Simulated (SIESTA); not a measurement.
The system is CaCl2.

```
Ca Cl
1.0
     6.40524    0.00000    0.00000
     0.00000    6.40524    0.00000
     0.00000    0.00000    4.18433
Ca Cl
2 4
Direct
  0.00000 0.00000 0.00000
  0.50000 0.50000 0.50000
  0.19680 0.80320 0.50000
  0.30320 0.30320 0.00000
  0.80320 0.19680 0.50000
  0.69680 0.69680 0.00000
```

The cell comes from a database or a generator and needn't be the stable form of this composition.

Base run:

```yaml
Program: SIESTA 5.4.2
Functional: PBEsol
Potentials_or_basis: PseudoDojo 0.4 standard (PBEsol files)
Basis: DZP (energy shift 0.003 Ry; two zetas on semicore shells; d shell added on Ca)
Grid_cutoff: 800 Ry
Energy_shift: 0.003 Ry
k_mesh: 4 × 4 × 7
Occupations: fermi-dirac, width 0.05 eV
Spin: no spin polarisation
```

Its results: band gap on the k mesh 5.13 eV, direct; pressure -1.1 GPa; largest force 0.079 eV/Å.

Q: The run is repeated on the same cell with these changes: functional from PBEsol to LDA; potentials or basis from PseudoDojo 0.4 standard (PBEsol files) to PseudoDojo 0.4 standard (LDA files). What comes out?

A: Band gap on the k mesh 4.98 eV, direct; pressure -2.9 GPa; largest force 0.103 eV/Å.

Caveats: the basis of atomic orbitals isn't converged, which shifts pressures, moduli and gaps.

Wall times with 6 atoms in the input: LDA band structure, 67 s; PBEsol band structure, 73 s. They ran on one thread of Arm Neoverse V2. Launch command of the longer: `siesta < CaCl2.fdf > CaCl2.out 2>&1`. Each time covers all that its run computed. The hosts were shared with other jobs, which can slow a run.
